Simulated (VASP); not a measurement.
A run of VASP 6.6.1 is set up as follows.

Contents of INCAR:

```
ALGO = Normal
EDIFF = 1E-6
ENCUT = 520
GGA = PE
ISIF = 2
ISMEAR = 0
LASPH = T
LCHARG = F
LREAL = F
LWAVE = F
NBANDS = 18
NELM = 100
PREC = Accurate
SIGMA = 0.1
```

File KPOINTS:

```
k-points
0
Gamma
  12 12 12
```

POSCAR

```
YHg
1.0
    3.5719193280      0.0000000000      0.0000000000
    0.0000000000      3.5719193280      0.0000000000
    0.0000000000      0.0000000000      3.5719193280
Y Hg
1 1
Direct
    0.5000000000      0.5000000000      0.5000000000
    0.0000000000      0.0000000000      0.0000000000
```

Potentials or basis: VASP PAW PBE potentials, release 64 (Y_sv, Hg).

The run is started by

```console
$ cat potpaw_PBE.64/Y_sv/POTCAR potpaw_PBE.64/Hg/POTCAR > POTCAR
$ mpirun -np 1 vasp_std > vasp.out
```

Question: Predict the band gap on the k mesh.

Answer: None (metal or under the smearing width).

Question: What does it give for the pressure?

Answer: 11.1 GPa.

Spin-orbit coupling is left out, which matters for the levels of Hg.

The PBE single point behind this (2 atoms in its input) took 46 s of wall time on one MPI rank of Intel Xeon Platinum 8488C (Sapphire Rapids). The host was shared with other jobs.
